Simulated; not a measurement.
A first try at a check of PAW against all-electron LAPW of Ta, space group Im-3m, using the DFT code, driven from Python.

Input file `ta.cif`:
```cif
data_Ta
_cell_length_a 2.860101
_cell_length_b 2.860101
_cell_length_c 2.860101
_cell_angle_alpha 109.47122
_cell_angle_beta 109.47122
_cell_angle_gamma 109.47122
_symmetry_space_group_name_H-M 'P 1'
_symmetry_Int_Tables_number 1
loop_
_symmetry_equiv_pos_as_xyz
'x, y, z'
loop_
_atom_site_label
_atom_site_type_symbol
_atom_site_fract_x
_atom_site_fract_y
_atom_site_fract_z
Ta1 Ta    0.000000    0.000000    0.000000
```

`paw_lapw_ta.py`
```python
import dft as az
from ase.io import read
import numpy as np
import pandas as pd

FILLING = 'fermi_dirac'
SMEARING_WIDTH = 0.1


def count_gap(report):
    # lowest empty less highest filled band, counting bands; zero where they overlap
    return max(report.get('gap_by_band_count_ev') or 0.0, 0.0)

atoms = read('ta.cif')
cell = az.Crystal.from_ase(atoms)

model = cell.calculation()
model = model.functional(az.Functional.LDA)
model = model.kpoints(4, 4)
model = model.occupations(FILLING, width=SMEARING_WIDTH)
model = model.stress()
model = model.forces()
model = model.band_table()
variants = {
    'PAW': model.pseudopotentials('paw'),
    'LAPW': model.pseudopotentials('all_electron', lapw=True),
}
rows = []
for label, variant in variants.items():
    data = variant.run(threads=1).report
    levels = np.array(data['eigenvalues_ev'][0]) - data['fermi_energy_ev']
    print(label, 'levels at the first k-point near E_F:', np.round(levels[np.abs(levels) < 5], 3))
    rows.append((label, data['n_electrons'], np.trace(data['stress_gpa']) / 3, count_gap(data)))
print(pd.DataFrame(rows, columns=['treatment', 'electrons in bands', 'P GPa', 'gap by band count eV']).round(4).to_string(index=False))
```

Running `python paw_lapw_ta.py` prints:
```text
Traceback (most recent call last):
  File "paw_lapw_ta.py", line 19, in <module>
    model = model.kpoints(4, 4)
  ...
dft.errors.InputError: .kpoints: what is read by position is the divisions, one whole number for all three axes or three, or the one word "gamma", got (4, 4). The rest is named: spacing=, density=, length=, shift= (mesh steps: half a step is 0.5), center=, and points= for k-points listed one by one  [kpoints.mp_grid.grid]
```
(Library frames cut from the traceback.)

Why does it end like this?

The fault: the mesh has two divisions, not one or three. Mended:

```diff
--- before
+++ after
@@ -5,2 +5,3 @@
 
+K_DENSITY = 5.1
 FILLING = 'fermi_dirac'
@@ -18,3 +19,3 @@
 model = model.functional(az.Functional.LDA)
-model = model.kpoints(4, 4)
+model = model.kpoints(density=K_DENSITY)
 model = model.occupations(FILLING, width=SMEARING_WIDTH)
```

After the fix:

`python paw_lapw_ta.py` gives:
```text
DeckWarning: basis.ecutwfc = 420 eV, auto-derived from the records' recommended cutoffs: set by Ta (normal level)
PAW levels at the first k-point near E_F: [0.668 0.668 0.668 3.923 3.923]
LAPW levels at the first k-point near E_F: [0.663 0.663 0.663 3.917 3.917]
treatment  electrons in bands   P GPa  gap by band count eV
      PAW                13.0 -8.8383                   0.0
     LAPW                43.0 -8.9239                   0.0
```
(Warnings from the package without file and line.)

What to keep in mind:
- No spin polarisation was allowed.
- A gap by band count of zero or less means overlapping bands, a metal, and at an odd count of electrons it is no gap at all.
- At these settings the cell as given stands under about -9 GPa, so it isn't at this functional's equilibrium volume.
- Levels are Kohn-Sham eigenvalues on this mesh, without spin-orbit coupling.
- Pressure is positive in compression; the treatments may keep other shells as core, so totals and counts of electrons can differ.
- It ran for 20 s on 1 thread of Arm Neoverse V1, on a shared host, peak memory 0.6 GiB.
